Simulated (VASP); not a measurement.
Wanted: the native input for a VASP 6.6.1 run.

```
Task                   : single point
Functional             : PBE
Potentials or basis    : VASP PAW PBE potentials, release 64 (Hf_pv, Se, S)
Cutoff                 : 520 eV
k mesh                 : 8 × 8 × 5
Occupations            : fermi-dirac, width 0.05 eV
Spin                   : no spin polarisation
Further INCAR settings : ALGO = Normal; EDIFF = 1e-07; NBANDS = 18
```

The structure of HfSeS lies in POSCAR:

```
HfSeS
1.0
    3.7020407655      0.0000000000      0.0000000000
   -1.8510203828      3.2060613488      0.0000000000
    0.0000000000      0.0000000000      6.2831612907
Hf Se S
1 1 1
Direct
    0.0000000000      0.0000000000      0.9881210900
    0.3333333333      0.6666666667      0.2424842600
    0.6666666667      0.3333333333      0.7693946500
```

The cell comes from a database or a generator and needn't be the stable form of this composition.

These files were run (other wordings do the same):

INCAR

```
PREC     = Accurate       # precision mode
ENCUT    = 520            # plane-wave cutoff, eV
EDIFF    = 1E-7           # SCF threshold, eV
ISMEAR   = -1             # smearing method
SIGMA    = 0.05           # smearing width, eV
LREAL    = F              # projectors in reciprocal space
LASPH    = T              # aspherical terms in the spheres
NELM     = 100            # most SCF steps
ALGO     = Normal         # electronic algorithm
ISIF     = 2              # what is computed and relaxed
LWAVE    = F              # write WAVECAR
LCHARG   = F              # write CHGCAR
GGA      = PE             # functional
NBANDS   = 18             # bands
```

KPOINTS

```
regular mesh
0
Gamma
  8 8 5
```

Potentials or basis: VASP PAW PBE potentials, release 64 (Hf_pv, Se, S).

Run with:

```sh
$ cat potpaw_PBE.64/Hf_pv/POTCAR potpaw_PBE.64/Se/POTCAR potpaw_PBE.64/S/POTCAR > POTCAR
$ mpirun -np 1 vasp_std > vasp.out
```

Results of the run:

```
Pressure               : 1.4 GPa
Largest force          : 0.264 eV/Å
Band gap on the k mesh : 0.81 eV, indirect (least direct gap 1.63 eV)
```

Caveat: spin-orbit coupling is left out, which moves the levels of the heavy elements; an odd mesh through Γ misses points on the zone boundary, where band edges often lie; this functional lacks dispersion, which binds the layers, so the pressure and a relaxed spacing across them are unreliable.

It took 38 s on 1 thread of AMD EPYC 9R45 (Zen 5), with other jobs on the host, peak memory 0.18 GiB.
